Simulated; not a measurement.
Runs of the program on CoO. The structure is cubic, space group Fm-3m (No. 225). Conventional cell: a = 4.263 Å, b = 4.263 Å, c = 4.263 Å, α = 90.00°, β = 90.00°, γ = 90.00°. Co (site symmetry m-3m) is surrounded by 6 O at 2.13 Å. O (site symmetry m-3m) is surrounded by 6 Co at 2.13 Å.

```csv
task,level,spin,cell,gap on the mesh (eV),pressure (GPa),moment (μB),relaxed volume (Å³/atom)
single point,PBEsol,off,as given,none,-28.2,-,-
single point,PBEsol,"collinear, random start",as given,none,-10.8,2.96,-
single point,PBEsol,"collinear, ferromagnetic start",as given,none,-10.8,2.96,-
relaxation of cell and atoms,PBEsol,"collinear, ferromagnetic start",relaxed,none,0.0,2.80,9.08
relaxation of cell and atoms,PBEsol+D3(BJ),"collinear, ferromagnetic start",relaxed,none,0.0,(a),9.61
```

Alike in all rows: potentials or basis built-in PAW; k mesh 11 × 11 × 11; cutoff (eV) 420; smearing fermi-dirac 0.05 eV.

Q: Fill in the values left out.

A: (a) 2.94.

Caveats: semilocal functionals often make such compounds metallic where correlation or magnetic order opens a gap, which also shifts bond lengths; the PAW data sets come from PBE, with cores solved anew for the run's functional, which leaves a small shift of forces and pressure; a cell with one magnetic atom can't hold antiferromagnetic order, which such compounds often take (some runs); the plane-wave basis is chosen anew once the cell has moved, so the energies of steps on either side of that aren't comparable (some runs); the pressure on the cell as given is tens of GPa (some runs); an odd number of electrons without spin polarisation forces a metal (some runs); a magnetic or distorted state may lie lower (some runs).

A gap of «none» marks a metal or a gap under the smearing width.

Wall times with 2 atoms in the input: PBEsol single point (3 runs), 2.1 to 9.8 s each; PBEsol cell relaxation, 35 s; PBEsol+D3(BJ) cell relaxation, 56 s. They ran on 2 threads of AMD EPYC 7571. Launch command: `dft run input.yaml --threads 2 --pin off --max-ram 5632MiB --backend cpu --events-out ev --progress --plain --runs-dir out`. Each time covers all that its run computed. The hosts were shared with other jobs. The program was a development build.
